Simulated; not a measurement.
## All-electron card of Si

```
Si
1.0
     3.83132    0.00000    0.00000
    -1.91566    3.31802    0.00000
     0.00000    0.00000    6.33262
Si
4
Cartesian
  0.0000 2.2120 0.3990
  1.9157 1.1060 3.5653
  0.0000 2.2120 2.7673
  1.9157 1.1060 5.9336
```

Atom numbers follow the list: Si1, Si2, Si3, Si4.

The cell is the one relaxed in the Materials Project (mp-165), not relaxed further here; entries there can be hypothetical.

Levels of theory: DFT, r2SCAN, all-electron LAPW, scalar-relativistic; DFT, r2SCAN, all-electron PAW with datasets made for the crystal, scalar-relativistic.

For LAPW: a Γ-centred 7×7×4 k mesh, Fermi–Dirac smearing of 0.03 eV, basis error target 1 meV/atom, no spin polarisation. The crystal-made all-electron datasets (AE datasets) take a cutoff of 180 eV at this cell. The runs share mesh, smearing and spin set-up. Values come from LAPW unless marked.

```yaml
Stress_xx_yy_zz_compression_positive: 0.17, 0.17, 0.30 GPa
Field_gradients_Vzz_crystal-made_datasets: Si1 0.43 (η = 0.00) in 10²¹ V/m²
Band_gap: 0.60 eV, indirect from Γ to M (0.5, 0, 0)
Volume_per_atom: 20.13 Å³
```

Pressure at this cell: what does the calculation give?

2.1 kbar.

Largest force: what does the calculation give?

0.006 eV/Å on Si1.

Smallest direct gap on the path: what does the calculation give?

1.36 eV.

Cost: of two timed runs behind this (inputs of 4 atoms), the shorter took 12 s of wall time and the longer 32 s, on one thread (processor not recorded). Launch command: `dft run input.yaml --threads 1 --pin off --max-ram 3072MiB --backend cpu --events-out ev --progress --plain --runs-dir out`. The program was a development build.
